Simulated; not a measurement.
Crystal: CrBr2.

```
Br Cr
1.0
     3.74467   -1.83106    0.00000
     3.74467    1.83106    0.00000
    -0.72685    0.00000    6.46595
Br Cr
2 1
Direct
  0.35423 0.35423 0.76677
  0.64577 0.64577 0.23323
  0.00000 0.00000 0.00000
```

The cell is a database's computed one.

Base run:

| Item | Value |
| --- | --- |
| Program | unnamed code |
| Functional | PBEsol |
| Potentials or basis | built-in PAW |
| Cutoff | 420 eV (not typed: the program's choice for these potentials) |
| k mesh | 7 × 7 × 4 |
| Occupations | fermi-dirac, width 0.05 eV |
| Spin | collinear spin, ferromagnetic start |
| Starting moments | [0.0, 0.0, 3.0] μB |
| Fixed moment | 3 μB |

Its results: pressure -4.6 GPa; site moments Br -0.04; Cr +2.71 μB; largest force 0.593 eV/Å.

The run is repeated on the same cell with these changes: fixed moment from 3 μB to 6 μB; moments at the start from [0.0, 0.0, 3.0] to [0.0, 0.0, 6.0]. What comes out?

Pressure 3.6 GPa; site moments Br +0.40; Cr +4.00 μB; largest force 0.832 eV/Å.

Caveats: this functional lacks dispersion, which binds the layers, so the pressure and a relaxed spacing across them are unreliable; the total moment is fixed, so each spin has its own Fermi level; the PAW data sets come from PBE, with cores solved anew for the run's functional, which leaves a small shift of forces and pressure; the thresholds are loose for stress.

Of two timed runs behind this (PBEsol single point; inputs of 3 atoms), the shorter took 8.5 s of wall time and the longer 9.6 s, on 2 threads of Arm Neoverse V2. Launch command: `dft run input.yaml --threads 2 --pin off --max-ram 5632MiB --backend cpu --events-out ev --progress --plain --runs-dir out`. The hosts were shared, so the times are rough. The program was a development build.
